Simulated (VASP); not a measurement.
The system is NaMgF3.

```
Mg Na F
1.0
     3.95084    0.00000    0.00000
     0.00000    3.95084    0.00000
     0.00000    0.00000    3.95084
Mg Na F
1 1 3
Direct
  0.50000 0.50000 0.50000
  0.00000 0.00000 0.00000
  0.00000 0.50000 0.50000
  0.50000 0.00000 0.50000
  0.50000 0.50000 0.00000
```

The cell comes from a database or a generator and needn't be the stable form of this composition.

Base run:

- Program: VASP 6.6.1
- Functional: PBEsol
- Potentials or basis: VASP PAW PBE potentials, release 64 (Mg, Na_pv, F)
- Cutoff: 520 eV
- k mesh: 8 × 8 × 8
- Occupations: gaussian, width 0.02 eV
- Spin: no spin polarisation

Its results: band gap on the k mesh 5.82 eV, indirect (least direct gap 6.27 eV).

Question: The run is repeated on the same cell with these changes: functional from PBEsol to TB-mBJ. What comes out?

Answer: Band gap on the k mesh 10.75 eV, indirect (least direct gap 11.11 eV).

Wall times with 5 atoms in the input: PBEsol band structure, 43 s; TB-mBJ band structure, 3.2 min. They ran on 2 MPI ranks of Intel Xeon Platinum 8488C (Sapphire Rapids). Launch command: `mpirun -np 2 vasp_std > vasp.out`. This isn't a like-for-like benchmark. The hosts were shared with other jobs.
